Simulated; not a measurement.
## Candidate structures of YSb

Level of theory: DFT, r2SCAN, all-electron LAPW, scalar-relativistic.

Each cell is taken as listed (from a database or a relaxation; residual pressures are under 0.6 GPa and forces under 0.08 eV/Å), on meshes of about 0.2 Å⁻¹ spacing; energies are extrapolated to zero smearing, with no zero-point or thermal terms. Other structures, the observed one among them, may be missing from this set and lie lower. No run is spin-polarised.

No spin–orbit coupling, which matters for the heavy atoms here.

**Question.** Order the structures by energy per atom, lowest first, and give the differences.
A.
Space group Fm-3m (No. 225). a = 6.212 Å, b = 6.212 Å, c = 6.212 Å, α = 90.00°, β = 90.00°, γ = 90.00°
```csv
atom,site,symmetry,x,y,z
Y,4b,m-3m,0.5000,0.0000,0.0000
Sb,4a,m-3m,0.0000,0.0000,0.0000
```
(MP-relaxed cell mp-215; 10×10×10 mesh on the primitive cell, smearing 0.05 eV, P = -0.1 GPa)
B.
```cif
data_structure
_symmetry_space_group_name_H-M 'F-43m'
_symmetry_Int_Tables_number 216
_cell_length_a 6.9510
_cell_length_b 6.9510
_cell_length_c 6.9510
_cell_angle_alpha 90.000
_cell_angle_beta 90.000
_cell_angle_gamma 90.000
_cell_volume 335.85
loop_
_atom_site_label
_atom_site_type_symbol
_atom_site_symmetry_multiplicity
_atom_site_Wyckoff_symbol
_atom_site_fract_x
_atom_site_fract_y
_atom_site_fract_z
_atom_site_occupancy
Y1 Y 4 a 0.00000 0.00000 0.00000 1
Sb1 Sb 4 d 0.25000 0.25000 0.75000 1
```
(zincblende type, relaxed by us; 10×10×10 mesh on the primitive cell, smearing 0.03 eV, P = -0.3 GPa)

**Answer.** A (0 meV/atom), B (550 meV/atom).

Cost: of two timed runs behind this (inputs of 2 atoms), the shorter took 19 s of wall time and the longer 36 s, on one thread (processor not recorded). The program was a development build.
